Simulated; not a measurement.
Relaxed bulk VO₂:

```
V O
1.0
     4.53615    0.00000    0.00000
     0.00000    4.53615    0.00000
     0.00000    0.00000    2.80227
V O
2 4
Direct
  0.00000 0.00000 0.00000
  0.50000 0.50000 0.50000
  0.29893 0.29893 0.00000
  0.20107 0.79893 0.50000
  0.70107 0.70107 0.00000
  0.79893 0.20107 0.50000
```

Miller indices refer to the conventional cell of P4_2/mnm (No. 136), a = 4.536 Å, b = 4.536 Å, c = 2.802 Å, α = 90.00°, β = 90.00°, γ = 90.00°.

These are results of DFT PBEsol, scalar-relativistic, plane waves, PAW, not measurements. Cutoff 420 eV, Gaussian smearing of 0.10 eV, collinear spin. A dipole correction acts along the normal.

The slab isn't stoichiometric, so its surface energy depends on the chemical potentials; it is given with the excess atoms taken from the element's standard state, a limit at which the compound may itself be unstable, so the figure can be too low. The work function read from the bulk's Fermi level differs by 0.31 eV, so the slab's middle doesn't match the bulk reference (too thin, or relaxed to another structure or magnetic state). The slab's middle planes relax by over 3 % too, so it holds no bulk-like region.

A relaxed slab with low-index faces, about a nanometre thick, has these properties:

```
Surface energy with the excess atoms taken from the elements : 0.52 J/m²
Work function                                                : 3.66 eV
Sequence of site moments over 0.05 μB in size, bottom to top : V 1.06, V 1.27, O -0.06, O -0.06, V 0.91, V 1.14, V 0.91, V 1.14, O -0.06, O -0.06, V 1.06, V 1.27 μB
```

(1) Which low-index plane was cut, and which atoms end it?

Moments started parallel, and an antiferromagnetic order may lie lower. Semilocal functionals without U can misjudge the magnetic state of such a slab.

Results:

(1) The (110) plane, with VO in the top plane and VO in the bottom one as cut, before relaxation. The planes from bottom to top: V2O2, O, O, V2O2, O, O, V2O2, O, O, V2O2.

Time and hardware: 6 of the runs behind this needed 1.5 s to 20 min of wall time each (median 79 s), on 2 to 4 threads of Arm Neoverse V2 or Intel Xeon Platinum 8259CL (Skylake/Cascade Lake), where recorded. Of these: PBEsol cell relaxation (6 atoms), 1.9 min on 2 threads; PBEsol single point (2 runs, 6 to 22 atoms), 41 s to 5.7 min each on 2 threads; PBEsol relaxation (22 atoms), 20 min on 2 threads. Each time covers all that its run computed. Some hosts were shared, and the program was a development build.
